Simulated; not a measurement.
Crystal: NiO2.

```
CELL_PARAMETERS angstrom
2.91215 0.00000 0.00000
-1.45608 2.52200 0.00000
0.00000 0.00000 10.55527
ATOMIC_POSITIONS crystal
Ni 0.00000 0.00000 0.50000
Ni 0.00000 0.00000 0.00000
O 0.33333 0.66667 0.58908
O 0.33333 0.66667 0.91092
O 0.66667 0.33333 0.41092
O 0.66667 0.33333 0.08908
```

The cell comes from a database or a generator and needn't be the stable form of this composition.

Alike in all runs: program unnamed; functional PBE; potentials or basis built-in PAW; cutoff 420 eV (not typed: the program's choice for these potentials); k mesh 9 × 9 × 2; occupations fermi-dirac, width 0.05 eV.

Task: Only the start or the spin constraint differs. Which run ends lowest in energy?
A. collinear spin, ferromagnetic start of up to 0.5 μB; fixed moment 1
B. collinear spin, ferromagnetic start of up to 0.75 μB; fixed moment 1.5
C. collinear spin, program default start; fixed moment 0
D. collinear spin, ferromagnetic start of up to 0.25 μB; fixed moment 0.5
E. collinear spin, ferromagnetic start of up to 1 μB; fixed moment 2
F. collinear spin, ferromagnetic start of up to 1.25 μB; fixed moment 2.5

Result: C.

```tsv
start	free energy over the lowest (meV/atom)	net moment (μB)	site or absolute moments (μB)	gap
collinear spin, ferromagnetic start of up to 0.5 μB; fixed moment 1	88.6	1.00	Ni +0.31; O +0.08	-
collinear spin, ferromagnetic start of up to 0.75 μB; fixed moment 1.5	137.1	1.50	Ni +0.44; O +0.13	-
collinear spin, program default start; fixed moment 0	0.0	0.00	-	-
collinear spin, ferromagnetic start of up to 1.25 μB; fixed moment 2.5	233.9	2.50	Ni +0.69; O +0.24	-
collinear spin, ferromagnetic start of up to 2 μB; fixed moment 4	368.9	4.00	Ni +1.07; O +0.40	-
collinear spin, ferromagnetic start of up to 1.5 μB; fixed moment 3	280.4	3.00	Ni +0.82; O +0.29	-
collinear spin, ferromagnetic start of up to 1 μB; fixed moment 2	185.9	2.00	Ni +0.56; O +0.19	-
collinear spin, ferromagnetic start of up to 0.25 μB; fixed moment 0.5	41.7	0.50	Ni +0.16; O +0.04	-
```

All polarised runs hold their moment fixed, so the table maps the energy against it. A still lower state may exist.

Caveats: the total moment is fixed, so each spin has its own Fermi level.

Time and hardware: 8 timed runs behind this (PBE single point; inputs of 6 atoms) took 2.1 to 6.6 s of wall time each (median 5.2 s), on 2 threads of Intel Xeon Platinum 8488C (Sapphire Rapids). Launch command: `dft run input.yaml --threads 2 --pin off --max-ram 5632MiB --backend cpu --events-out ev --progress --plain --runs-dir out`. The hosts were shared, and the program was a development build.
